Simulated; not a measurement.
# BaS: stiffness from a series of strains

```xyz
2
Lattice="0.0000 3.1938 3.1938 3.1938 0.0000 3.1938 3.1938 3.1938 0.0000" Properties=species:S:1:pos:R:3 pbc="T T T"
Ba    0.0000    0.0000    0.0000
S     3.1938    3.1938    3.1938
```

Atoms are numbered in the order listed.

The cell is COD entry 9008600, as deposited and not checked against the literature; nothing was relaxed.

No spin–orbit coupling, which matters for the heavy atoms here.

Level of theory: DFT, PBEsol, all-electron LAPW, scalar-relativistic.

Settings: a Γ-centred 8×8×8 k mesh, Fermi–Dirac smearing of 0.02 eV, basis error target 0.25 meV/atom, no spin polarisation.

The strain is applied along the Cartesian axes of the cell as listed (γ is the engineering shear, twice εxy = εyz = εzx). Fractional coordinates are held (clamped ions).

σ is the change of stress from the unstrained cell, whose pressure is -1.15 GPa (positive in compression); in σ tension is positive, so slopes are stress–strain coefficients at that pressure.

Only quantities that a quadratic follows smoothly over the whole series are listed; rougher ones are left out.

| γ | σxy (GPa) |
| --- | --- |
| -0.0300 | -0.52 |
| -0.0200 | -0.36 |
| -0.0100 | -0.18 |
| 0.0000 | 0.00 |
| 0.0200 | 0.40 |
| 0.0300 | 0.61 |

Q: Fit the series and read off the stiffness at zero strain.

A: Least-squares fits y = p0 + p1 x + p2 x² to the rows give σxy (GPa): p1 = 18.9, p2 = 48. So C44 (clamped ions) = 19 GPa.

Q: One run, at γ = 0.0100, is withheld. Predict its row.

A: The fits give 0.20; the run gave 0.19.

Timing: 7 timed runs behind this (inputs of 2 atoms) took 8.7 to 17 s of wall time each (median 15 s), on one thread of various Arm Neoverse and Intel Xeon processors. Launch command: `dft run input.yaml --threads 1 --pin off --max-ram 3072MiB --backend cpu --events-out ev --progress --plain --runs-dir out`. The hosts were shared, and the program was a development build.
